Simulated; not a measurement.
**An input for InH3O3**

```yaml
crystal:
  lattice:
    - [5.6493113811, 3.2616314466, 2.2805954304]
    - [-5.6493113811, 3.2616314466, 2.2805954304]
    - [0.0, -6.5232628932, 2.2805954304]
  atoms:
    - { symbol: In, position: [0.0, 0.0, 0.5] }
    - { symbol: In, position: [0.5, 0.0, 0.0] }
    - { symbol: In, position: [0.0, 0.5, 0.0] }
    - { symbol: In, position: [0.5, 0.5, 0.5] }
    - { symbol: H, position: [0.82596194, 0.27691496, 0.45173923] }
    - { symbol: H, position: [0.17403806, 0.72308504, 0.54826077] }
    - { symbol: H, position: [0.04288889, 0.3570942, 0.31375178] }
    - { symbol: H, position: [0.95711111, 0.6429058, 0.68624822] }
    - { symbol: H, position: [0.27691496, 0.45173923, 0.82596194] }
    - { symbol: H, position: [0.72308504, 0.54826077, 0.17403806] }
    - { symbol: H, position: [0.3570942, 0.31375178, 0.04288889] }
    - { symbol: H, position: [0.6429058, 0.68624822, 0.95711111] }
    - { symbol: H, position: [0.45173923, 0.82596194, 0.27691496] }
    - { symbol: H, position: [0.54826077, 0.17403806, 0.72308504] }
    - { symbol: H, position: [0.31375178, 0.04288889, 0.3570942] }
    - { symbol: H, position: [0.68624822, 0.95711111, 0.6429058] }
    - { symbol: O, position: [0.83149411, 0.15997256, 0.32624156] }
    - { symbol: O, position: [0.16850589, 0.84002744, 0.67375844] }
    - { symbol: O, position: [0.16695098, 0.48672798, 0.31797832] }
    - { symbol: O, position: [0.83304902, 0.51327202, 0.68202168] }
    - { symbol: O, position: [0.15997256, 0.32624156, 0.83149411] }
    - { symbol: O, position: [0.84002744, 0.67375844, 0.16850589] }
    - { symbol: O, position: [0.48672798, 0.31797832, 0.16695098] }
    - { symbol: O, position: [0.51327202, 0.68202168, 0.83304902] }
    - { symbol: O, position: [0.32624156, 0.83149411, 0.15997256] }
    - { symbol: O, position: [0.67375844, 0.16850589, 0.84002744] }
    - { symbol: O, position: [0.31797832, 0.16695098, 0.48672798] }
    - { symbol: O, position: [0.68202168, 0.83304902, 0.51327202] }
kpoints:
  mp_grid: { grid: [5, 5, 5] }
scf:
  occupations: { method: fermi_dirac, width: 0.02 }
  lower_state_search: standard
hamiltonian:
  xc: pbe
  pseudopotentials: { kind: nc, accuracy: standard }
output:
  forces: true
  stress: true
  populations: true
  efg:
    quadrupole_moments_barn: { In: 0.772, H: 0.00285783, O: -0.02558 }
    contact_densities: true
basis:
  xc_grid: 1
```

```sh
dft run input.yaml --threads 1 --pin off --max-ram 2560MiB --backend cpu --events-out ev --progress --plain --runs-dir out
```

Question: What happens when this input is run?

Answer: The program refused the input. The program says:

```
Error: output.efg without hamiltonian.pseudopotentials.kind: paw|paw_fr|all_electron or hamiltonian.pseudopotentials.kind: all_electron — the all-electron EFG reconstruction needs the PAW one-centre densities; drop the efg request, or set kind: paw (paw_fr under spin-orbit coupling) (under a functional that reads the kinetic-energy density, kind: paw is refused in some combinations and carries risks of its own in the rest: see hamiltonian.xc for the refusals and hamiltonian.pseudopotentials.kind for the risks, both in the input reference; kind: paw is refused beside gw.static_remainder)
```

Against a sound input the change was `hamiltonian.pseudopotentials`: {kind: paw} → {kind: nc, accuracy: standard}; `basis.xc_grid`: not typed → 1; `scf.lower_state_search`: not typed → standard. The message points to `hamiltonian.pseudopotentials`.

With the sound settings the run converges and gives V_zz (10²¹ V/m²) In1 4.58 (η 0.31), In4 -0.32 (η 0.00), H5 3.26 (η 0.05), H7 3.03 (η 0.07), O17 8.34 (η 0.96), O19 -8.11 (η 0.77); a site carries the number of its first atom in the input. At this cell the principal stresses reach 5 GPa in size with PBE, which can matter for small gradients. The largest force is 0.3 eV/Å, so the atoms aren't at the calculated equilibrium and relaxing them would move these values. Without spin–orbit coupling (the program notes it for In) the gradients can shift by some per cent, and by up to a factor of two, as the program warns.
